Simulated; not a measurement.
## Fixed-spin-moment curve of Sc (P63/mmc)

Geometry: a structure as deposited in COD; nothing is relaxed.

Common settings: r²SCAN, 11×11×6 k mesh, Fermi–Dirac smearing of 0.08 eV. PAW means the program on its default frozen-core files; LAPW is all-electron LAPW. Site moments are integrated in spheres about the atoms, whose radii differ between the methods.

The first input and its command:

```yaml
crystal:
  lattice:
    - [3.309, 0.0, 0.0]
    - [-1.6545, 2.8656780611, 0.0]
    - [0.0, 0.0, 5.2733]
  atoms:
    - { symbol: Sc, position: [0.3333333333, 0.6666666667, 0.25], spin: 1.0 }
    - { symbol: Sc, position: [0.6666666667, 0.3333333333, 0.75], spin: 1.0 }
magnetization:
  spin_polarized: true
kpoints:
  mp_grid: { grid: [11, 11, 6] }
scf:
  occupations: { method: fermi_dirac, width: 0.08 }
  lower_state_search: "off"
hamiltonian:
  xc: r2scan
  pseudopotentials: { kind: paw }
output:
  forces: true
  stress: true
  eigenvalues: true
  populations: true
  dos: { projected: true, de: 0.1, e_range: [-8, 5] }
  write_density: true
  write_potential: true
  elf: true
  volumetric_format: npy
```

Command: `dft run input.yaml --threads 1 --pin off --max-ram 3072MiB --backend cpu --events-out ev --progress --plain --runs-dir out`

The input for «total moment held at 1.19 μB» by PAW differs from it in these lines, output keys apart:

```diff
-    - { symbol: Sc, position: [0.3333333333, 0.6666666667, 0.25], spin: 1.0 }
-    - { symbol: Sc, position: [0.6666666667, 0.3333333333, 0.75], spin: 1.0 }
+    - { symbol: Sc, position: [0.3333333333, 0.6666666667, 0.25], spin: 0.595 }
+    - { symbol: Sc, position: [0.6666666667, 0.3333333333, 0.75], spin: 0.595 }
+  initial_magnetization: 1.19
+  spin_locking: { lock_magnetization: hard }
```

The input for «total moment held at 1.19 μB» by LAPW differs from it in these lines, output keys apart:

```diff
-    - { symbol: Sc, position: [0.3333333333, 0.6666666667, 0.25], spin: 1.0 }
-    - { symbol: Sc, position: [0.6666666667, 0.3333333333, 0.75], spin: 1.0 }
+    - { symbol: Sc, position: [0.3333333333, 0.6666666667, 0.25], spin: 0.595 }
+    - { symbol: Sc, position: [0.6666666667, 0.3333333333, 0.75], spin: 0.595 }
+  initial_magnetization: 1.19
+  spin_locking: { lock_magnetization: hard }
-  pseudopotentials: { kind: paw }
+  pseudopotentials: { kind: all_electron, lapw: { basis_error: 0.001 } }
```

Each run fixes M = N↑ − N↓ with two Fermi levels; the holding field B = (E_F↑ − E_F↓)/2μB is the slope of the free energy against M over μB. Energies count from each method's free run. The held moment starts on the atoms that carry the free run's moments.

Q: Does the cell keep a net moment when the moments are free, and how does its energy change with a held moment?

A: The free run ends with M = 1.32 μB per cell. 
```json
{"M (μB/cell)": "0.00", "ΔF PAW (meV/cell)": "+56.3", "ΔF LAPW (meV/cell)": "+57.8", "B, PAW (T)": "–", "largest site moment, PAW (μB)": "0.00", "pressure, PAW (GPa)": "0.0"}
{"M (μB/cell)": "0.44", "ΔF PAW (meV/cell)": "+45.5", "ΔF LAPW (meV/cell)": "+46.6", "B, PAW (T)": "-803", "largest site moment, PAW (μB)": "0.14", "pressure, PAW (GPa)": "0.0"}
{"M (μB/cell)": "0.88", "ΔF PAW (meV/cell)": "+19.2", "ΔF LAPW (meV/cell)": "+19.6", "B, PAW (T)": "-1124", "largest site moment, PAW (μB)": "0.28", "pressure, PAW (GPa)": "0.0"}
{"M (μB/cell)": "1.19", "ΔF PAW (meV/cell)": "+2.4", "ΔF LAPW (meV/cell)": "+2.5", "B, PAW (T)": "-592", "largest site moment, PAW (μB)": "0.39", "pressure, PAW (GPa)": "-0.1"}
{"M (μB/cell)": "1.45", "ΔF PAW (meV/cell)": "+3.0", "ΔF LAPW (meV/cell)": "–", "B, PAW (T)": "+831", "largest site moment, PAW (μB)": "0.47", "pressure, PAW (GPa)": "-0.1"}
{"M (μB/cell)": "1.65", "ΔF PAW (meV/cell)": "+20.6", "ΔF LAPW (meV/cell)": "–", "B, PAW (T)": "+2186", "largest site moment, PAW (μB)": "0.54", "pressure, PAW (GPa)": "0.0"}
{"M (μB/cell)": "1.98", "ΔF PAW (meV/cell)": "+83.9", "ΔF LAPW (meV/cell)": "+83.8", "B, PAW (T)": "+4679", "largest site moment, PAW (μB)": "0.66", "pressure, PAW (GPa)": "0.1"}
```

Against an unpolarised PAW run, spin polarisation gains 28.1 meV per atom; the pressure goes from 0.0 to -0.1 GPa.

Separate runs put a uniform field on the spins (g = 2):

```json
{"field (T)": "200", "M PAW (μB/cell)": "1.354", "M LAPW (μB/cell)": "1.355"}
{"field (T)": "1000", "M PAW (μB/cell)": "1.474", "M LAPW (μB/cell)": "1.475"}
{"field (T)": "3000", "M PAW (μB/cell)": "1.780", "M LAPW (μB/cell)": "1.780"}
```

The rows needn't lie on one branch: at M = 0 the run is unmagnetised, so slopes across such rows needn't follow B.

The PAW files were made with PBE; the program remakes their cores once for the run's functional and then keeps them frozen. The runs typed with the search for lower states off end where their start leads. r²SCAN is known to give itinerant transition metals moments and polarisation energies that are too large. These are results for the start and cell typed. The real compound can order otherwise, in a larger cell, or not at all, since semilocal functionals at zero temperature often overstate magnetism.

Cost: 21 timed runs behind this (inputs of 2 atoms) needed 7 to 56 s of wall time each (median 25 s), on one thread of Arm Neoverse V2. The hosts were shared with other jobs. The program was a development build.
